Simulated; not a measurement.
Take a crystal in which N has been replaced by P on all its sites, with the cell rescaled by a rough guess (in some cases also distorted within its space group) and nothing relaxed:

```
Y P
1.0
     0.00000    2.85398    2.85398
     2.85398    0.00000    2.85398
     2.85398    2.85398    0.00000
Y P
1 1
Direct
  0.00000 0.00000 0.00000
  0.75000 0.75000 0.75000
```

Method: DFT r2SCAN, scalar-relativistic, plane waves, PAW.

Cutoff 500 eV; k points 8×8×8 on the computed 2-atom cell (Γ-centred); Gaussian smearing, width 0.02 eV; no spin polarisation.

Problem. What pressure does the cell carry?

Solution. The pressure is 28.7 GPa (positive in compression), so the cell would expand.

Problem. Is it a metal on this mesh?

Solution. No: the gap is 1.38 eV, the least direct gap 1.38 eV.

Run time: the r2SCAN single point behind this (2 atoms in its input) needed 12 s of wall time on one thread (processor not recorded). The program was a development build.
